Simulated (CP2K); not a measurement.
## TiAs under changes of volume

One of the cells (17.663 Å³/atom); the others are scaled copies at fixed shape and fractional positions:

```
CELL_PARAMETERS angstrom
3.68019 0.00000 0.00000
-1.84009 3.18714 0.00000
0.00000 0.00000 6.02367
ATOMIC_POSITIONS crystal
As 0.33333 0.66667 0.25000
As 0.66667 0.33333 0.75000
Ti 0.00000 0.00000 0.00000
Ti 0.00000 0.00000 0.50000
```

The cell is a database's computed one.

```yaml
Program: CP2K 2026.2
Functional: PBEsol
Potentials_or_basis: POTENTIAL_UZH As GTH-PBE-q5, Ti GTH-PBE-q12; TZVP-MOLOPT-PBE-GTH basis
Density_cutoff: 6123 eV
k_mesh: 8 × 8 × 5
Occupations: fermi-dirac, width 0.05 eV
Spin: no spin polarisation
```

```tsv
volume (Å³/atom)	energy over the lowest point (meV/atom)	pressure (GPa)
16.603	?	?
16.957	5.45	3.9
17.310	0.00	1.1
17.663	0.55	-1.5
18.017	6.39	-3.7
18.370	17.00	-5.8
18.723	31.89	-7.6
```

What does the run at 16.603 Å³/atom give?

Energy over the lowest point 17.34 meV/atom; pressure 7.0 GPa.

Worked out: A Birch-Murnaghan fit of order 3 (a polynomial in V^(-2/3)) to the other rows has its minimum at 17.45 Å³/atom with B0 = V·E''(V) = 127 GPa and B' = 4.5 at fixed shape and positions, which overstates the stiffness. It gives 17.56 meV/atom at 16.603 Å³/atom, against the run's 17.34, and -dE/dV = 7.1 GPa, against 7.0.

Energies are extrapolated to zero smearing.

Caveats: the potentials were made for another functional, which shifts forces and pressure; the basis of atomic orbitals isn't converged, which shifts pressures, moduli and gaps.

Run times: 7 timed runs behind this (PBEsol single point; inputs of 4 atoms) needed 21 to 37 s of wall time each (median 24 s), on 3 MPI ranks of Arm Neoverse V2. Launch command: `OMP_NUM_THREADS=1 mpirun -n 3 cp2k.psmp -i tias_eos.inp -o tias_eos.out`. The hosts were shared with other jobs.
